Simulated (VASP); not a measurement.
# HBr (Cmc2_1) in VASP: a series of runs

One crystal, HBr, is run at these levels: PBEsol; tasks: single point.

Everything below comes from runs of VASP 6.6.1. Logs are shortened: lines on timing, memory, paths and dates and some standing lists are left out, and cuts for length are marked.

## Step 1: The cell of the first run

It takes space group Cmc2_1 (No. 36, orthorhombic). Conventional cell: a = 5.814 Å, b = 5.168 Å, c = 5.333 Å, α = 90.00°, β = 90.00°, γ = 90.00°. H (site symmetry m) has 1 Br at 1.32 Å as nearest neighbours. Br (site symmetry m) is surrounded by 1 H at 1.32 Å.

## Step 2: Single point, PBEsol (strain -0.050 along x and y, -0.050 along z, atoms carried along)

INCAR reads:

```
SYSTEM = HBr
  PREC = Accurate
  ENCUT = 520
  EDIFF = 1E-7
  ISMEAR = 0
  SIGMA = 0.05
  LREAL = .False.
  LASPH = .True.
  NELM = 80
  ALGO = Fast
  ISIF = 2
  LWAVE = .False.
  LCHARG = .False.
  GGA = PS
  NBANDS = 16
```

KPOINTS reads:

```
regular mesh
0
Gamma
  6 6 4
  0 0 0
```

POSCAR reads:

```
HBr
1.0
    2.9070000000     -2.5840000000      0.0000000000
    2.9070000000      2.5840000000      0.0000000000
    0.0000000000      0.0000000000      5.3333000000
H Br
2 2
Direct
    0.9250000000      0.0750000000      0.8210000000
    0.0750000000      0.9250000000      0.3210000000
    0.7500000000      0.2500000000      0.0000000000
    0.2500000000      0.7500000000      0.5000000000
```

Potentials or basis: VASP PAW PBE potentials, release 64 (H, Br).

Started as:

```
$ cat potpaw_PBE.64/H/POTCAR potpaw_PBE.64/Br/POTCAR > POTCAR
$ mpirun -np 1 vasp_std > vasp.out
```

OUTCAR:

```text
SYSTEM = HBr
   PREC = Accurate
   ENCUT = 520
   EDIFF = 1E-7
   ISMEAR = 0
   LREAL = .False.
   LASPH = .True.
   NELM = 80
   ISIF = 2
   GGA = PS

 ion  position               nearest neighbor table
   1  0.925  0.075  0.821-   3 1.32
   2  0.075  0.925  0.321-   4 1.32
   3  0.750  0.250  0.000-   1 1.32
   4  0.250  0.750  0.500-   2 1.32

  LATTYP: Found a base centered orthorhombic cell.
 ALAT       =     5.1680000000
 B/A-ratio  =     1.1250000000
 C/A-ratio  =     1.0319852941

  Lattice vectors:

 A1 = (  -2.9070000000,  -2.5840000000,   0.0000000000)
 A2 = (   2.9070000000,  -2.5840000000,   0.0000000000)
 A3 = (   0.0000000000,   0.0000000000,   5.3333000000)

Analysis of symmetry for initial positions (statically):
=====================================================================
 Subroutine PRICEL returns:
 Original cell was already a primitive cell.

 Routine SETGRP: Setting up the symmetry group for a
 base centered orthorhombic supercell.

 Subroutine GETGRP returns: Found  4 space group operations
 (whereof  2 operations were pure point group operations)
 out of a pool of  8 trial point group operations.

The static configuration has the point symmetry C_1h.
 The point group associated with its full space group is C_2v.

Analysis of symmetry for dynamics (positions and initial velocities):
=====================================================================
 Subroutine PRICEL returns:
 Original cell was already a primitive cell.

 Routine SETGRP: Setting up the symmetry group for a
 base centered orthorhombic supercell.

 Subroutine GETGRP returns: Found  4 space group operations
 (whereof  2 operations were pure point group operations)
 out of a pool of  8 trial point group operations.

The dynamic configuration has the point symmetry C_1h.
 The point group associated with its full space group is C_2v.

 Subroutine INISYM returns: Found  4 space group operations
 (whereof  2 operations are pure point group operations),
 and found     1 'primitive' translations

----------------------------------------------------------------------------------------

                                     Primitive cell

  volume of cell :      80.1242

  direct lattice vectors                    reciprocal lattice vectors
     2.907000000 -2.584000000  0.000000000     0.171998624 -0.193498452  0.000000000
     2.907000000  2.584000000  0.000000000     0.171998624  0.193498452  0.000000000
     0.000000000  0.000000000  5.333300000     0.000000000  0.000000000  0.187501172

[... 93 lines left out ...]
   ISIF   =      2    stress and relaxation
   ISYM   =      2    0-nonsym 1-usesym 2-fastsym
   POTIM  = 0.5000    time-step for ionic-motion
   TEBEG  =    0.0;   TEEND  =   0.0 temperature during run
   PSTRESS=    0.0 pullay stress
   NELECT =      16.0000    total number of electrons
   NUPDOWN=      -1.0000    fix difference up-down
   EMIN   =  10.00;   EMAX   =-10.00  energy-range for DOS
   EFERMI =   0.00;   METHOD = LEGACY
   ISMEAR =     0;   SIGMA  =   0.05  broadening in eV -4-tet -1-fermi 0-gaus
   EFERMI_NEDOS =   21; number of points for ismear=-14 and -15
   IALGO  =     68    algorithm
   IMIX   =      4    mixing-type and parameters
     AMIX     =   0.40;   BMIX     =  1.00
     AMIX_MAG =   1.60;   BMIX_MAG =  1.00
  volume/ion in A,a.u.               =      20.03       135.18
  Fermi-wavevector in a.u.,A,eV,Ry     =   0.956886  1.808253 12.457920  0.915631
  Thomas-Fermi vector in A             =   2.085855
   LORBIT       =      0    0 simple, 1 ext, 2 COOP (PROOUT), +10 PAW based schemes
   GGA     = PS    functional components
   LHFCALC =     F    Hartree Fock is set to
   AEXX    =    0.0000 exact exchange contribution
   IVDW    =     0    specifies the selected vdW correction
   LEPSILON=     F    determine dielectric tensor
   LRPA    =     F    only Hartree local field effects (RPA)
 non-spin polarized calculation
 RMM-DIIS sequential band-by-band and
 Gauss-broadening in eV      SIGMA  =   0.05
  energy-cutoff  :      520.00
  volume of cell :       80.12
 maximum number of plane-waves:      2177
 NGX is ok and might be reduce to    30
   NGX = 15   NGY = 15   NGZ = 19

 number of electron      16.0000002 magnetization

 Free energy of the ion-electron system (eV)
  ---------------------------------------------------
  ext. energy  EPLUGINS =         0.00000000
  ---------------------------------------------------
  free energy    TOTEN  =       -10.64098809 eV

  energy without entropy =      -10.64098809  energy(sigma->0) =      -10.64098809

 E-fermi :  -0.7382     XC(G=0):  -7.9099

 val. band max:       -1.0262288915   @ k =   0.0000   0.0000   0.0000
 cond. band min:       3.8719886527   @ k =   0.0000   0.0000   0.0000
 fundamental gap:      4.8982175442
 Fermi energy:        -0.7382445298

 k-point     1 :       0.0000    0.0000    0.0000
  band No.  band energies     occupation
      1     -16.0235      2.00000
      2     -15.1966      2.00000
      3      -6.5331      2.00000
      4      -5.4779      2.00000
      5      -1.8253      2.00000
      6      -1.7434      2.00000
[... 433 lines left out ...]
      3      -6.2152      2.00000
      4      -5.9511      2.00000
      5      -3.2600      2.00000
      6      -2.4961      2.00000
[... 8 lines left out ...]
     15      11.5065      0.00000
     16      12.0031      0.00000

 [... further k-points ...]

------------------------ aborting loop because EDIFF is reached ----------------------------------------

  FORCE on cell =-STRESS in cart. coord.  units (eV):
  Direction    XX          YY          ZZ          XY          YZ          ZX
  --------------------------------------------------------------------------------------
  -------------------------------------------------------------------------------------
  Total        0.5277508      5.9707918      6.5252835      0.0000000      0.0000000      0.0000000
  in kB       10.5529995    119.3930263    130.4807424      0.0000000      0.0000000      0.0000000
  external PRESSURE =      86.8089227 kB  Pullay stress =       0.0000000 kB

 VOLUME and BASIS-vectors are now :
 -----------------------------------------------------------------------------
  energy-cutoff  :      520.00
  volume of cell :       80.12
      direct lattice vectors                 reciprocal lattice vectors
     2.907000000 -2.584000000  0.000000000     0.171998624 -0.193498452  0.000000000
     2.907000000  2.584000000  0.000000000     0.171998624  0.193498452  0.000000000
     0.000000000  0.000000000  5.333300000     0.000000000  0.000000000  0.187501172

 POSITION                                       TOTAL-FORCE (eV/Angst)
 -----------------------------------------------------------------------------------
      2.90700     -2.19640      4.37864         0.000000     -2.954638     -3.102153
      2.90700      2.19640      1.71199         0.000000      2.954638     -3.102153
      2.90700     -1.29200      0.00000         0.000000      3.069384      3.102153
      2.90700      1.29200      2.66665         0.000000     -3.069384      3.102153
 -----------------------------------------------------------------------------------
    total drift:                               -0.000000      0.000000     -0.000407

  FREE ENERGIE OF THE ION-ELECTRON SYSTEM (eV)
  ---------------------------------------------------
  free  energy   TOTEN  =       -10.6409880881 eV

  energy  without entropy=      -10.6409880881  energy(sigma->0) =      -10.64098809
```

It took 31 s on 1 thread of Intel Xeon Platinum 8488C (Sapphire Rapids), shared host; peak memory 0.2 GiB.

Results:

```
Free energy            : -10.6410 eV
Pressure               : 8.7 GPa
Largest force          : 4.364 eV/Å
Band gap on the k mesh : 4.90 eV, direct
```

Forces in eV/Å, atoms in the order of the input:
```
H    0.000 -2.955 -3.102
H    0.000  2.955 -3.102
Br   0.000  3.069  3.102
Br   0.000 -3.069  3.102
```

Stress tensor (GPa, compression positive):
```
 1.06  0.00  0.00
 0.00 11.94  0.00
 0.00  0.00 13.05
```

Caveat: the PAW data sets were made with another functional, which shifts forces and pressure a little.

(Continued in part 2 of 2.)
